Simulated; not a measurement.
Relaxed structure of Ga(CH3)3 on the (001) surface of MoS2, one molecule per 77.5 Å² (the molecule's atoms stand last):

```yaml
crystal:
  lattice:
    - [9.45885, 0.00000, 0.00000]
    - [-4.72942, 8.19160, 0.00000]
    - [0.00000, 0.00000, 26.15213]
  atoms:
    - { symbol: S, position: [0.44444, 0.22222, 0.30590] }
    - { symbol: S, position: [0.44444, 0.55556, 0.30590] }
    - { symbol: S, position: [0.44444, 0.88889, 0.30590] }
    - { symbol: S, position: [0.77778, 0.22222, 0.30590] }
    - { symbol: S, position: [0.77778, 0.55556, 0.30590] }
    - { symbol: S, position: [0.77778, 0.88889, 0.30590] }
    - { symbol: S, position: [0.11111, 0.22222, 0.30590] }
    - { symbol: S, position: [0.11111, 0.55556, 0.30590] }
    - { symbol: S, position: [0.11111, 0.88889, 0.30590] }
    - { symbol: Mo, position: [0.22226, 0.11113, 0.36589] }
    - { symbol: Mo, position: [0.22223, 0.44444, 0.36589] }
    - { symbol: Mo, position: [0.22225, 0.77778, 0.36584] }
    - { symbol: Mo, position: [0.55558, 0.11115, 0.36589] }
    - { symbol: Mo, position: [0.55559, 0.44454, 0.36584] }
    - { symbol: Mo, position: [0.55550, 0.77768, 0.36574] }
    - { symbol: Mo, position: [0.88883, 0.11109, 0.36587] }
    - { symbol: Mo, position: [0.88890, 0.44447, 0.36590] }
    - { symbol: Mo, position: [0.88889, 0.77786, 0.36590] }
    - { symbol: S, position: [0.44462, 0.22256, 0.42574] }
    - { symbol: S, position: [0.44452, 0.55566, 0.42584] }
    - { symbol: S, position: [0.44465, 0.88867, 0.42568] }
    - { symbol: S, position: [0.77775, 0.22219, 0.42589] }
    - { symbol: S, position: [0.77779, 0.55565, 0.42587] }
    - { symbol: S, position: [0.77719, 0.88878, 0.42566] }
    - { symbol: S, position: [0.11110, 0.22217, 0.42587] }
    - { symbol: S, position: [0.11118, 0.55568, 0.42587] }
    - { symbol: S, position: [0.11132, 0.88887, 0.42577] }
    - { symbol: Ga, position: [0.12312, 0.88741, 0.58407] }
    - { symbol: C, position: [0.08827, 0.75689, 0.64672] }
    - { symbol: H, position: [0.10440, 0.65195, 0.63803] }
    - { symbol: H, position: [0.17946, 0.82967, 0.67595] }
    - { symbol: H, position: [0.96588, 0.71016, 0.66294] }
    - { symbol: C, position: [0.93611, 0.88644, 0.55005] }
    - { symbol: H, position: [0.84360, 0.87577, 0.57756] }
    - { symbol: H, position: [0.97450, 0.99560, 0.52647] }
    - { symbol: H, position: [0.87682, 0.77975, 0.52453] }
    - { symbol: C, position: [0.34496, 0.01255, 0.55489] }
    - { symbol: H, position: [0.36467, 0.12436, 0.53591] }
    - { symbol: H, position: [0.44015, 0.04391, 0.58380] }
    - { symbol: H, position: [0.36017, 0.93762, 0.52563] }
```

All numbers below come from DFT PBE+D3(BJ), scalar-relativistic, plane waves, PAW. Cutoff 420 eV; k points 2×2×1 on the computed 40-atom cell (Γ-centred); Gaussian smearing, width 0.05 eV; no spin polarisation. A dipole correction removes the field between periodic images along c.

The slab and the molecular layer are also computed alone at these places.

**Question.** How does the adsorption energy per molecule split into interaction and deformation?

**Answer.** E_ads = -0.377 eV: interaction of the rigid parts -0.382 eV, deformation of the slab +0.011 eV, deformation of the molecule with its lateral interactions -0.007 eV.

**Question.** How much charge moves across the plane at z = 12.43 Å, midway between slab and molecule?

**Answer.** No net charge (under 0.01 e); half the integral of |Δρ| is 0.05 e.

Wall times, where recorded: PBE+D3(BJ) single point (3 runs, 13 to 40 atoms), 3.4 to 23 s each on 8 threads of Arm Neoverse V1; PBE+D3(BJ) cell relaxation (3 atoms), 31 s on one thread of Intel Xeon 6975P-C (Granite Rapids); PBE+D3(BJ) relaxation (4 runs, 13 to 40 atoms), 14 s to 10 min each on 4 to 8 threads of Arm Neoverse V1. Launch command of the longest: `dft run input.yaml --threads 8 --pin off --max-ram 20480MiB --backend cpu --events-out ev --progress --plain --runs-dir out`. The times give a sense of scale, and aren't a controlled comparison. The hosts were shared, so the times are rough. The program was a development build.
